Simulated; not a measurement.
## Lattice vibrations of SiO2 at Γ

Computed with an electronic-structure code, DFT PBE, scalar-relativistic, plane waves, PAW. Plane waves to 420 eV; Γ-centred k mesh 6×6×4; fixed occupations. No spin polarisation. Phonons by linear response, acoustic sum rule imposed.

The cell, relaxed at this level:
```
CELL_PARAMETERS angstrom
4.34951 -2.51117 0.00002
4.34951 2.51117 0.00002
0.00003 0.00000 5.51049
ATOMIC_POSITIONS crystal
Si 0.47666 0.00011 0.16667
Si 0.52314 0.47686 0.50000
Si 0.99989 0.52334 0.83333
O 0.25521 0.58556 0.70506
O 0.84067 0.41464 0.62828
O 0.58536 0.15933 0.37172
O 0.15911 0.25543 0.03840
O 0.41444 0.74479 0.29494
O 0.74457 0.84089 0.96160
```

Optical modes at Γ (transverse, no macroscopic field); i marks an imaginary frequency:
```
frequency (cm⁻¹) degeneracy IR intensity of the level ((D/Å)²/amu)
             113           1                                    0.00
             113           1                                    0.00
             160           1                                    0.00
             245           1                                    0.13
             245           1                                    0.13
             339           1                                    0.00
             350           1                                    4.82
             373           1                                    2.64
             373           1                                    2.64
             414           1                                    8.71
             414           1                                    8.71
             431           1                                    0.00
             453           1                                    9.37
             660           1                                    0.34
             660           1                                    0.34
             747           1                                    1.94
             758           1                                    3.46
             758           1                                    3.46
            1029           1                                   43.83
            1029           1                                   43.84
            1035           1                                   46.23
            1047           1                                    0.00
            1130           1                                    0.31
            1130           1                                    0.31
```

All 24 optical modes at Γ are real: no displacement of atoms at fixed cell lowers the energy to second order. Strains and modes at other wave vectors aren't tested by this run.

- Electronic dielectric constant ε∞ (principal values): 2.42, 2.42, 2.45
- Static dielectric constant ε0 (principal values): 4.6, 4.6, 4.8
- Refractive index √ε∞, mean: 1.56
- Kohn–Sham gap on the mesh: 5.68 eV
- Cost: 87 s on 4 threads of Intel(R) Xeon(R) 6975P-C (Granite Rapids) (shared host), peak memory 1.5 GiB

Born effective charges (e):
```tsv
atom	Z*xx	Z*yy	Z*zz	mean
Si (atom 1)	3.18	3.54	3.47	3.40
O (atom 4)	-1.96	-1.40	-1.73	-1.70
```